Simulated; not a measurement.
SnO2 with carbon replacing Sn: a run for the field gradients

```yaml
crystal:
  lattice:
    - [4.788004, 4.866582, 0.0]
    - [-4.788004, 4.866582, 0.0]
    - [0.0, 0.0, 9.722694]
  atoms:
    - { symbol: C, position: [0.5, 0.0, 0.1666666667] }
    - { symbol: Sn, position: [0.5, 0.0, 0.5] }
    - { symbol: Sn, position: [0.5, 0.0, 0.8333333333] }
    - { symbol: Sn, position: [0.0, 0.5, 0.1666666667] }
    - { symbol: Sn, position: [0.0, 0.5, 0.5] }
    - { symbol: Sn, position: [0.0, 0.5, 0.8333333333] }
    - { symbol: Sn, position: [0.0, 0.0, 0.0] }
    - { symbol: Sn, position: [0.0, 0.0, 0.3333333333] }
    - { symbol: Sn, position: [0.0, 0.0, 0.6666666667] }
    - { symbol: Sn, position: [0.5, 0.5, 0.0] }
    - { symbol: Sn, position: [0.5, 0.5, 0.3333333333] }
    - { symbol: Sn, position: [0.5, 0.5, 0.6666666667] }
    - { symbol: O, position: [0.3064485, 0.0145935, 0.0] }
    - { symbol: O, position: [0.3064485, 0.0145935, 0.3333333333] }
    - { symbol: O, position: [0.3064485, 0.0145935, 0.6666666667] }
    - { symbol: O, position: [0.8064485, 0.5145935, 0.0] }
    - { symbol: O, position: [0.8064485, 0.5145935, 0.3333333333] }
    - { symbol: O, position: [0.8064485, 0.5145935, 0.6666666667] }
    - { symbol: O, position: [0.4854065, 0.6935515, 0.1666666667] }
    - { symbol: O, position: [0.4854065, 0.6935515, 0.5] }
    - { symbol: O, position: [0.4854065, 0.6935515, 0.8333333333] }
    - { symbol: O, position: [0.9854065, 0.1935515, 0.1666666667] }
    - { symbol: O, position: [0.9854065, 0.1935515, 0.5] }
    - { symbol: O, position: [0.9854065, 0.1935515, 0.8333333333] }
    - { symbol: O, position: [0.5145935, 0.3064485, 0.1666666667] }
    - { symbol: O, position: [0.5145935, 0.3064485, 0.5] }
    - { symbol: O, position: [0.5145935, 0.3064485, 0.8333333333] }
    - { symbol: O, position: [0.0145935, 0.8064485, 0.1666666667] }
    - { symbol: O, position: [0.0145935, 0.8064485, 0.5] }
    - { symbol: O, position: [0.0145935, 0.8064485, 0.8333333333] }
    - { symbol: O, position: [0.6935515, 0.9854065, 0.0] }
    - { symbol: O, position: [0.6935515, 0.9854065, 0.3333333333] }
    - { symbol: O, position: [0.6935515, 0.9854065, 0.6666666667] }
    - { symbol: O, position: [0.1935515, 0.4854065, 0.0] }
    - { symbol: O, position: [0.1935515, 0.4854065, 0.3333333333] }
    - { symbol: O, position: [0.1935515, 0.4854065, 0.6666666667] }
kpoints:
  mp_grid: { grid: [3, 3, 2] }
scf:
  occupations: { method: fermi_dirac, width: 0.3 }
  n_extra_bands: 0
  max_iter: 80
hamiltonian:
  xc: pbe
  pseudopotentials: { kind: paw }
output:
  forces: true
  stress: true
  populations: true
  efg:
    quadrupole_moments_barn: { Sn: -0.132, O: -0.02558 }
    contact_densities: true
```

The quadrupole moment typed for Sn is that of the 23.9 keV Mössbauer state of ¹¹⁹Sn; the ground state has I = 1/2 and no quadrupole moment.

```sh
dft run input.yaml --threads 1 --pin off --max-ram 3072MiB --backend cpu --events-out ev --progress --plain --runs-dir out
```

Task: Does this calculation finish, and if not, why?

Result: The input was rejected before any iteration. The input holds no extra empty bands under a smearing of 0.3 eV. The program says:

```
Error: inconsistent input (scf.n_extra_bands, scf.occupations.method): n_bands = 151 leaves no empty band above the 151 bands per channel that the deck's 302 electrons occupy, and the occupations search for the Fermi level (a smearing at a finite width, or tetrahedra): a level found among occupied bands alone can fill a metal as an insulator; raise scf.n_extra_bands until at least 152 bands are solved (omitted, it auto-derives to 199) (see scf.n_extra_bands in the input reference)
```

Against a sound input the change was `scf.n_extra_bands`: not typed → 0; `scf.occupations`: {method: fermi_dirac, width: 0.01} → {method: fermi_dirac, width: 0.3}; `scf.max_iter`: not typed → 80.

With the sound settings the run converges and gives V_zz (10²¹ V/m²) C 0.41 (η 0.05), Sn2 -5.07 (η 0.81), Sn4 5.19 (η 0.86), Sn5 -5.52 (η 0.65), Sn7 5.12 (η 0.82), Sn9 -4.96 (η 0.95), among others; a site carries the number of its first atom in the input. The defect repeats with the cell of 36 atoms, so it feels its images: sites between two images don't show the values beside a lone defect, and zeros or small values of η there can come from the images' arrangement. O and Sn carry a gradient in the pure host already, so the values there aren't the defect's effect alone. Without spin–orbit coupling (the program notes it for Sn) the gradients can shift by some per cent, and by up to a factor of two, as the program warns. With a gap of 0.1 eV on this mesh, small gradients can still move by 0.1 × 10²¹ V/m² or more as the k-mesh gets denser. The neighbours have not yet relaxed around the defect (largest force 1.2 eV/Å), so a real crystal will differ.
